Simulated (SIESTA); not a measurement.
**BaZn2As2 under changes of volume**

One of the cells (22.983 Å³/atom); the others are scaled copies at fixed shape and fractional positions:

```
Ba As Zn
1.0
    -2.05379    2.05379    6.81097
     2.05379   -2.05379    6.81097
     2.05379    2.05379   -6.81097
Ba As Zn
1 2 2
Direct
  0.00000 0.00000 0.00000
  0.36139 0.36139 0.00000
  0.63861 0.63861 0.00000
  0.25000 0.75000 0.50000
  0.75000 0.25000 0.50000
```

The cell is a database's computed one.

| Quantity | Value |
| --- | --- |
| Program | SIESTA 5.4.2 |
| Functional | LDA |
| Potentials or basis | PseudoDojo 0.4 standard (LDA files) |
| Basis | DZP (energy shift 0.003 Ry; two zetas on semicore shells; d shell added on Ba) |
| Grid cutoff | 800 Ry |
| Energy shift | 0.003 Ry |
| k mesh | 7 × 7 × 7 |
| Occupations | fermi-dirac, width 0.05 eV |
| Spin | no spin polarisation |

```tsv
volume (Å³/atom)	energy over the lowest point (meV/atom)	pressure (GPa)	largest force (eV/Å)
21.604	?	?	?
22.064	0.00	-0.3	0.543
22.523	2.92	-1.7	0.405
22.983	9.51	-2.9	0.281
23.443	19.33	-4.0	0.165
23.902	32.09	-4.9	0.059
24.362	47.47	-5.8	0.037
```

Q: What does the run at 21.604 Å³/atom give?

A: Energy over the lowest point 1.23 meV/atom; pressure 1.2 GPa; largest force 0.691 eV/Å.

Worked out: A Birch-Murnaghan fit of order 3 (a polynomial in V^(-2/3)) to the other rows has its minimum at 21.95 Å³/atom, just outside them, with B0 = V·E''(V) = 69 GPa and B' = 4.3 at fixed shape and positions, which overstates the stiffness. It gives 1.14 meV/atom at 21.604 Å³/atom, against the run's 1.23, and -dE/dV = 1.2 GPa, against 1.2.

Energies are extrapolated to zero smearing.

Caveats: this set's barium file shifts pressures by up to 1 GPa against other sets; short orbitals over semicore shells can move pressures by several GPa; the basis of atomic orbitals isn't converged, which shifts pressures, moduli and gaps.

Run times: 7 timed runs behind this (LDA single point; inputs of 5 atoms) took 2.6 to 5.6 min of wall time each (median 3 min), on one thread of AMD EPYC 7R43 (Zen 3). Launch command of the longest: `siesta BaZn2As2.fdf > BaZn2As2.out 2>&1`. The hosts were shared with other jobs, which can slow a run.
